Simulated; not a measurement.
# Hf₂S: course of a relaxation

These are results of an electronic-structure code, DFT PBE, scalar-relativistic, plane waves, PAW, not measurements. Run with 420 eV cutoff, 12×12×4 k-mesh, Gaussian smearing of 0.10 eV, no spin polarisation.

What was changed: biaxial strain in the a-b plane, c and atoms relaxed: +1.5 %.

Spin–orbit coupling is left out, which can shift energies with elements as heavy as these.

Command:

```bash
dft run input.yaml --threads 1 --pin off --max-ram 2560MiB --backend cpu --events-out ev --progress --plain --runs-dir out
```

Input:

```yaml
crystal:
  lattice:
    - [3.4390008774, 0.0, 0.0]
    - [-1.7195004387, 2.9782621234, 0.0]
    - [0.0, 0.0, 11.6987960352]
  atoms:
    - { symbol: Hf, position: [0.6666666667, 0.3333333333, 0.8993957749] }
    - { symbol: Hf, position: [0.3333333333, 0.6666666667, 0.3993957749] }
    - { symbol: Hf, position: [0.6666666667, 0.3333333333, 0.6006042251] }
    - { symbol: Hf, position: [0.3333333333, 0.6666666667, 0.1006042251] }
    - { symbol: S, position: [0.0, 0.0, 0.75] }
    - { symbol: S, position: [0.0, 0.0, 0.25] }
basis:
  ecutwfc: 420
kpoints:
  mp_grid: { grid: [12, 12, 4] }
hamiltonian:
  xc: pbe
scf:
  occupations: { method: gaussian, width: 0.1 }
output:
  forces: true
  stress: true
  eigenvalues: true
  write_density: true
  write_potential: true
  elf: true
  volumetric_format: npy
relax:
  adjacent_minimum: "off"
  f_tol: 0.008
  max_steps: 40
  cell: { stress_tol: 0.015, fix: [a, b, gamma] }
```

F is the free energy. Steps run on the plane waves of an earlier cell, but the last one, and at times one on the way, on a freshly chosen basis, so a repeated geometry can differ a little in energy. The held parts of the cell keep their stress, so P needn't end at zero.

Steps:

```csv
step,F − F(1) (eV),largest force component (eV/Å),V (Å³/atom),P (GPa)
1,0.0000,0.067,19.970,-2.27
2,0.0061,0.170,20.045,-2.83
3,-0.0008,0.007,19.935,-2.04
4,-0.0008,0.000,19.948,-2.13
5,-0.0008,0.000,19.948,-2.13
```

Relaxed structure:

```yaml
crystal:
  lattice:
    - [3.43900, 0.00000, 0.00000]
    - [-1.71950, 2.97826, 0.00000]
    - [0.00000, 0.00000, 11.68587]
  atoms:
    - { symbol: Hf, position: [0.66667, 0.33333, 0.89894] }
    - { symbol: Hf, position: [0.33333, 0.66667, 0.39894] }
    - { symbol: Hf, position: [0.66667, 0.33333, 0.60106] }
    - { symbol: Hf, position: [0.33333, 0.66667, 0.10106] }
    - { symbol: S, position: [0.00000, 0.00000, 0.75000] }
    - { symbol: S, position: [0.00000, 0.00000, 0.25000] }
```

It takes space group P6_3/mmc (No. 194, hexagonal). Conventional cell: a = 3.439 Å, b = 3.439 Å, c = 11.686 Å, α = 90.00°, β = 90.00°, γ = 120.00°. Around Hf (site symmetry 3m) lie 3 S at 2.64 Å. S (site symmetry -6m2) has 6 Hf at 2.64 Å as nearest neighbours.

The run converged. The run took 4.2 min on 1 thread of AMD EPYC 7R43 64-Core Processor (Zen 3), with other jobs on the host, peak memory 0.69 GiB.